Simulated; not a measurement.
Take a crystal in which Si has been replaced by Sn on all its sites, with the cell rescaled by a rough guess (in some cases also distorted within its space group) and nothing relaxed:

```cif
data_structure
_symmetry_space_group_name_H-M 'P 1'
_symmetry_Int_Tables_number 1
_cell_length_a 4.5096
_cell_length_b 4.5096
_cell_length_c 5.9392
_cell_angle_alpha 90.000
_cell_angle_beta 90.000
_cell_angle_gamma 120.000
_cell_volume 104.60
loop_
_atom_site_label
_atom_site_type_symbol
_atom_site_fract_x
_atom_site_fract_y
_atom_site_fract_z
_atom_site_occupancy
Ba1 Ba 0.00000 0.00000 0.00000 1
Sn1 Sn 0.33333 0.66667 0.43200 1
Sn2 Sn 0.66667 0.33333 0.56800 1
```

The calculation used DFT PBE, scalar-relativistic, plane waves, PAW.

Plane waves to 420 eV, a k mesh through Γ of 12×12×8 on the computed 3-atom cell and Gaussian smearing (0.10 eV); no spin polarisation.

(1) What pressure does the cell carry?

(2) Is it a metal on this mesh?

(3) What is its energy against the elements in their standard states?

Spin-orbit coupling is left out, which matters for the bands of heavy elements.

## Answers

(1) The pressure is 4.0 GPa (positive in compression), so the cell would expand.

(2) Yes, a band crosses the Fermi level.

(3) -0.424 eV/atom at this unrelaxed geometry, with the elements in the same functional.

Cost: 3 timed runs behind this took 3.5 to 26 s of wall time each, on one thread (processor not recorded). For example: PBE single point, 26 s. The program was a development build.
